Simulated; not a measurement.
# CsFe2S3: two electronic states of one cell

An SCF can end in more than one state. Here CsFe2S3, a database structure at a slightly changed volume, is run from each state found earlier: which lies lowest, and what else changes?

Computed, not measured: unnamed code, DFT, PBEsol, plane waves, PAW.

### Step 1. Geometry

It takes space group Cmcm (No. 63, orthorhombic). Conventional cell: a = 9.580 Å, b = 11.657 Å, c = 5.517 Å, α = 90.00°, β = 90.00°, γ = 90.00°. Cs (site symmetry m2m) has 10 S at 3.60 to 3.89 Å as nearest neighbours. Fe (site symmetry 2) is surrounded by 4 S at 2.23 to 2.36 Å. Around S (site symmetry m2m) lie 4 Fe at 2.36 Å. Around S (site symmetry m) lie 2 Fe at 2.23 Å.

Its coordinates follow in the input file.

The states: A, Fe3 down, Fe4 down, Fe5 up, Fe6 up (collinear spin); B, Fe3 up, Fe4 down, Fe5 up, Fe6 down (collinear spin). Each run reads its own saved solution as saved_state.

### Step 2. State A: the run

The input, input.yaml:

```yaml
crystal:
  lattice:
    - [4.7901018, 5.8283522, 0.0]
    - [4.7901018, -5.8283522, 0.0]
    - [0.0, 0.0, -5.51707332]
  atoms:
    - { symbol: Cs, position: [0.6684, 0.3316, 0.75], spin: 0.0 }
    - { symbol: Cs, position: [0.3316, 0.6684, 0.25], spin: 0.0 }
    - { symbol: Fe, position: [0.8582, 0.8582, 0.0], spin: 4.0 }
    - { symbol: Fe, position: [0.1418, 0.1418, 0.5], spin: 4.0 }
    - { symbol: Fe, position: [0.1418, 0.1418, 0.0], spin: 4.0 }
    - { symbol: Fe, position: [0.8582, 0.8582, 0.5], spin: 4.0 }
    - { symbol: S, position: [0.1155, 0.8845, 0.75], spin: 0.0 }
    - { symbol: S, position: [0.8845, 0.1155, 0.25], spin: 0.0 }
    - { symbol: S, position: [0.6234, 0.837, 0.75], spin: 0.0 }
    - { symbol: S, position: [0.3766, 0.163, 0.25], spin: 0.0 }
    - { symbol: S, position: [0.837, 0.6234, 0.25], spin: 0.0 }
    - { symbol: S, position: [0.163, 0.3766, 0.75], spin: 0.0 }
  symmetry: { detect: false, time_reversal: true }
kpoints:
  mp_grid: { grid: [3, 3, 4], shift: [0, 0, 0] }
magnetization:
  spin_polarized: true
scf:
  occupations: { method: fermi_dirac }
  lower_state_search: "off"
  max_iter: 200
hamiltonian:
  pseudopotentials: { kind: paw }
  xc: pbesol
basis:
  ecutwfc: 420
  fft_grid_basis: typed
output:
  forces: true
  stress: true
  eigenvalues: true
  bader: true
  populations: true
  elf: true
  write_potential: true
  volumetric_format: npy
  dos:
    e_range: [-12, 8]
    de: 0.05
    projected: { site_lists: { Cs: [Cs], Fe: [Fe], S: [S] } }
checkpoint:
  read: saved_state
```

On the command line:

```bash
$ dft run input.yaml --threads 2 --pin off --max-ram 5120MiB --backend cpu --events-out ev --progress --plain --runs-dir out
```

### Step 4. Run from state B

input.yaml, as its differences from that of step 2:

```diff
@@ -9,5 +9,5 @@
     - { symbol: Fe, position: [0.8582, 0.8582, 0.0], spin: 4.0 }
-    - { symbol: Fe, position: [0.1418, 0.1418, 0.5], spin: 4.0 }
+    - { symbol: Fe, position: [0.1418, 0.1418, 0.5], spin: -4.0 }
     - { symbol: Fe, position: [0.1418, 0.1418, 0.0], spin: 4.0 }
-    - { symbol: Fe, position: [0.8582, 0.8582, 0.5], spin: 4.0 }
+    - { symbol: Fe, position: [0.8582, 0.8582, 0.5], spin: -4.0 }
     - { symbol: S, position: [0.1155, 0.8845, 0.75], spin: 0.0 }
@@ -18,5 +18,18 @@
     - { symbol: S, position: [0.163, 0.3766, 0.75], spin: 0.0 }
-  symmetry: { detect: false, time_reversal: true }
 kpoints:
   mp_grid: { grid: [3, 3, 4], shift: [0, 0, 0] }
+  band_path:
+    path:
+      - [0.0, 0.0, 0.0]
+      - [0.5, -0.5, 0.0]
+      - [0.58113567, -0.41886433, 0.0]
+      - [0.41886433, 0.41886433, 0.0]
+      - [0.0, 0.0, 0.0]
+      - [0.0, 0.0, -0.5]
+      - [0.41886433, 0.41886433, -0.5]
+      - [0.58113567, -0.41886433, -0.5]
+      - [0.5, -0.5, -0.5]
+      - [0.5, -0.5, 0.0]
+      - [0.0, 0.0, 0.0]
+    npoints: 7
 magnetization:
```

(Steps that only read results are left out.)

What does the calculation give? Wanted: for each run, free energy; largest site moment; size of the net moment; gap; pressure; largest force.

As calculated:

```csv
state,free energy (meV/atom),largest site moment (μB),size of the net moment (μB/cell),gap (eV),pressure (GPa),largest force (eV/Å),SCF cycles
A,30.0,2.49,0.00,metal,-5.6,1.48,20
B,0.0,2.64,0.00,0.73,-5.2,1.37,13
```

What this shows: State B lies lowest, 30.0 meV per atom under state A. They differ in kind: A is a metal, B is gapped. Every run converged, so convergence alone does not show that a state is the lowest.

Limits of this run: gaps of Fe, Co and Ni magnets can come out low on these datasets.

Timing: of two timed runs behind this (inputs of 12 atoms), the shorter needed 2.5 min of wall time and the longer 3.1 min, on 2 threads of Arm Neoverse V1. The hosts were shared, and the program was a development build.
